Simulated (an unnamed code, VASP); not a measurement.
## Ti3Si: VASP beside the unnamed code

Contents of INCAR:

```
SYSTEM = Ti3Si
PREC = Accurate ; ENCUT = 520
EDIFF = 1E-6 ; ISMEAR = -1
SIGMA = 0.05 ; LREAL = .FALSE.
LASPH = .TRUE. ; NELM = 100
ALGO = Fast ; ISIF = 2
LWAVE = .FALSE. ; LCHARG = .FALSE.
GGA = PS ; NBANDS = 28
```

The input KPOINTS:

```
Automatic mesh
0
G
  7 7 7
  0 0 0
```

File POSCAR:

```
Ti3Si
1.0
    0.0000000000      3.1443560000      3.1443560000
    3.1443560000      0.0000000000      3.1443560000
    3.1443560000      3.1443560000      0.0000000000
Ti Si
3 1
Direct
    0.0000000000      0.0000000000      0.0000000000
    0.2500000000      0.2500000000      0.2500000000
    0.7500000000      0.7500000000      0.7500000000
    0.5000000000      0.5000000000      0.5000000000
```

The input input.yaml:

```yaml
crystal:
  lattice:
    - [0.0, 3.144356, 3.144356]
    - [3.144356, 0.0, 3.144356]
    - [3.144356, 3.144356, 0.0]
  atoms:
    - { symbol: Ti, position: [0.0, 0.0, 0.0] }
    - { symbol: Ti, position: [0.25, 0.25, 0.25] }
    - { symbol: Ti, position: [0.75, 0.75, 0.75] }
    - { symbol: Si, position: [0.5, 0.5, 0.5] }
hamiltonian:
  xc: pbesol
  pseudopotentials: { kind: paw }
kpoints:
  mp_grid: { grid: [7, 7, 7] }
scf:
  occupations: { method: fermi_dirac, width: 0.05 }
output:
  forces: true
  stress: true
  eigenvalues: true
  write_density: true
  write_potential: true
  elf: true
  volumetric_format: npy
```

The cell comes from a database or a generator and needn't be the stable form of this composition.

Alike in both runs: task single point; functional PBEsol; k mesh 7 × 7 × 7; occupations fermi-dirac, width 0.05 eV; no spin polarisation.

|  | VASP | unnamed code |
| --- | --- | --- |
| version | VASP 6.6.1 | unnamed code |
| potentials or method | VASP PAW PBE potentials, release 64 (Ti_sv, Si) | unnamed-code PAW |
| plane-wave cutoff (eV) | 520 | 420 |
| valence electrons in the cell | 40 | 40 |

|  | VASP | unnamed code | unnamed code less VASP |
| --- | --- | --- | --- |
| gap on the k mesh at the Fermi level (eV) | none | none | - |
| pressure (GPa) | -5.0 | -5.0 | +0.05 |

A gap of «none» marks a metal or a gap that the smearing closes.

Caveats: the PAW data sets were made with another functional, which shifts forces and pressure a little (VASP); the PAW data sets come from PBE, with cores solved anew for the run's functional, which leaves a small shift of forces and pressure (unnamed code).

Run times:

- unnamed code: 1.7 s of wall time on 1 thread of an Intel Xeon at 2.3 GHz, started by `dft run input.yaml --threads 1 --pin off --max-ram 3584MiB --backend cpu --events-out ev --progress --plain --runs-dir out`.

Each run was timed once on a shared host, so it is rough. A time includes anything else that the run computed. The unnamed code was a development build.
